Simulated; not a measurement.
# ThAs: density of states with PBEsol+U

The system is ThAs.

```
Th As
1.0
     0.00000    2.98600    2.98600
     2.98600    0.00000    2.98600
     2.98600    2.98600    0.00000
Th As
1 1
Direct
  0.00000 0.00000 0.00000
  0.50000 0.50000 0.50000
```

* Program: an electronic-structure code
* Task: density of states
* Functional: PBEsol
* Potentials or basis: built-in PAW
* Cutoff: 420 eV (not typed: the program's choice for these potentials)
* k mesh: 8 × 8 × 8
* Occupations: fermi-dirac, width 0.05 eV
* Spin: no spin polarisation
* Hubbard terms: Th f U = 4 eV
* Hubbard projectors: ortho-atomic (the default)
* Double counting: fll (the default)

```yaml
Pressure: 0.7 GPa
Band_gap_on_the_k_mesh: none (metal or under the smearing width)
Density_of_states_at_the_Fermi_level: 1.04 states/eV per cell
```

Levels at points of the mesh, in eV from the Fermi level:
```tsv
k point	band 11	band 12	band 13	band 14	band 15	band 16	band 17	band 18
(0.00, 0.00, 0.00)	-1.39	-1.39	-1.39	-0.29	-0.29	-0.29	0.86	0.86
(0.00, 0.00, -0.50)	-5.54	-3.70	-3.70	1.71	2.55	2.55	2.85	2.85
(0.00, -0.50, -0.50)	-2.40	-2.34	-1.56	-1.56	2.32	2.83	2.84	3.05
```

States per cell in windows of 1 eV (zero at the Fermi level; states under -8 eV left out):
```csv
from (eV),total
-8.0,0.00
-7.0,0.00
-6.0,0.12
-5.0,1.13
-4.0,1.86
-3.0,2.69
-2.0,0.38
-1.0,0.73
0.0,1.22
1.0,1.82
2.0,4.87
3.0,5.19
4.0,0.00
5.0,0.00
6.0,0.00
7.0,0.00
```

Eigenvalues of the final occupation matrices:
```csv
site,spin,trace,eigenvalues
site 1,1,0.16,0.01 0.02 0.02 0.02 0.03 0.03 0.03
```

Run time: 5 s on 2 threads of AMD EPYC 7R43 64-Core Processor (Zen 3), with other jobs on the host, peak memory 0.44 GiB.

Caveat: the magnetic or orbital state may not be the lowest; spin-orbit coupling is left out, which moves the levels of the heavy elements; U without spin polarisation on a metal has little footing; the PAW data sets come from PBE, with cores solved anew for the run's functional, which leaves a small shift of forces and pressure; the U is typed as a test and isn't derived for this compound.
